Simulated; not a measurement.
# ZrO2: the effect of Hubbard term

The system is ZrO2.

```
CELL_PARAMETERS angstrom
5.42060 0.00000 0.00000
-1.93807 5.06841 0.00000
-1.70992 -2.48582 4.88659
ATOMIC_POSITIONS crystal
Zr 0.50000 0.00000 0.00000
Zr 0.68254 0.81711 0.49966
Zr 0.31746 0.18289 0.50034
O 0.32644 0.82661 0.23045
O 0.87397 0.03165 0.28554
O 0.46460 0.62533 0.71211
O 0.12603 0.96835 0.71446
O 0.53540 0.37467 0.28789
O 0.67356 0.17339 0.76955
```

The cell comes from a database or a generator and needn't be the stable form of this composition.

Alike in all runs:

```yaml
Program: an electronic-structure code
Task: band structure
Functional: PBE
Potentials_or_basis: built-in PAW
Cutoff: "420 eV (not typed: the program's choice for these potentials)"
k_mesh: 6 × 6 × 6
Occupations: fermi-dirac, width 0.05 eV
Spin: no spin polarisation
Path: "[[\"X\", \"G\", \"Y\"], [\"L\", \"G\", \"Z\"], [\"N\", \"G\", \"M\"], [\"R\", \"G\"]]"
Points_for_each_segment_of_the_path: 10
Hubbard_projectors: ortho-atomic (the default)
Double_counting: fll (the default)
```

```tsv
Hubbard term	gap on the mesh (eV)	pressure (GPa)	largest force (eV/Å)
none	4.07	2.4	0.16
Zr d U = 1 eV	4.23	3.2	0.18
Zr d U = 2 eV	4.41	4.0	0.20
Zr d U = 3 eV	4.60	4.9	0.22
Zr d U = 4 eV	4.79	5.9	0.25
Zr d U = 5 eV	5.01	6.9	0.29
Zr d U = 6 eV	?	?	?
Zr d U = 8 eV	5.16	10.3	0.41
```

Problem. What does the run with Hubbard term Zr d U = 6 eV give?

Solution. gap on the mesh 5.16 eV; pressure 8.0 GPa; largest force 0.32 eV/Å.

Worked out: A parabola through the other rows of the gap on the mesh, of slope 0.098 eV per eV there, gives 5.04 eV, against the run's 5.16. A parabola through the other rows of the pressure, of slope 1.11 GPa per eV there, gives 8.0 GPa, against the run's 8.0. A parabola through the other rows of the largest force, of slope 0.0395 eV/Å per eV there, gives 0.32 eV/Å, against the run's 0.32.

Wall-clock times with 9 atoms in the input: PBE band structure, 16 s; PBE+U band structure (7 runs), 17 to 19 s each. They ran on 4 threads of Arm Neoverse V2. Launch command: `dft run input.yaml --threads 4 --pin off --max-ram 11264MiB --backend cpu --events-out ev --progress --plain --runs-dir out`. This isn't a like-for-like benchmark. The hosts were shared with other jobs. The program was a development build.
